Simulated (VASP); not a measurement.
Runs of VASP 6.6.1 on GaBi. Symmetry: F-43m, No. 216, cubic system. The conventional cell has a = 6.333 Å, b = 6.333 Å, c = 6.333 Å, α = 90.00°, β = 90.00°, γ = 90.00°. Around Ga (site symmetry -43m) lie 4 Bi at 2.74 Å. Bi (site symmetry -43m) is surrounded by 4 Ga at 2.74 Å. The cell comes from a database or a generator and needn't be the stable form of this composition.

```tsv
task	level	potentials or basis	spin	cell	k mesh	cutoff (eV)	pressure (GPa)
band structure	LDA	VASP PAW LDA potentials, release 64 (Ga_d, Bi_d)	off	F-43m, 31.76 Å³/atom	10 × 10 × 10	520	(a)
relaxation of cell and atoms	PBEsol	VASP PAW PBE potentials, release 64 (Ga_d, Bi_d)	off	relaxed	10 × 10 × 10	600	0.0
band structure	PBEsol	VASP PAW PBE potentials, release 64 (Ga_d, Bi_d)	SOC, no magnetisation	F-43m, 31.76 Å³/atom	6 × 6 × 6	520	0.8
band structure	PBEsol	VASP PAW PBE potentials, release 64 (Ga_d, Bi_d)	off	F-43m, 31.76 Å³/atom	10 × 10 × 10	520	0.0
```

Alike in all rows: smearing gaussian 0.03 eV.

Fill in the values left out.

(a) -1.3.

Caveats: the PAW data sets were made with another functional, which shifts forces and pressure a little (some runs).

Wall-clock times with 2 atoms in the input: PBEsol cell relaxation, 48 s; LDA band structure, 1.8 min; PBEsol band structure, 2 min; PBEsol band structure with spin-orbit coupling, 12 min. They ran on one MPI rank of Intel Xeon 6975P-C (Granite Rapids). The times give a sense of scale, and aren't a controlled comparison. The hosts were shared with other jobs.
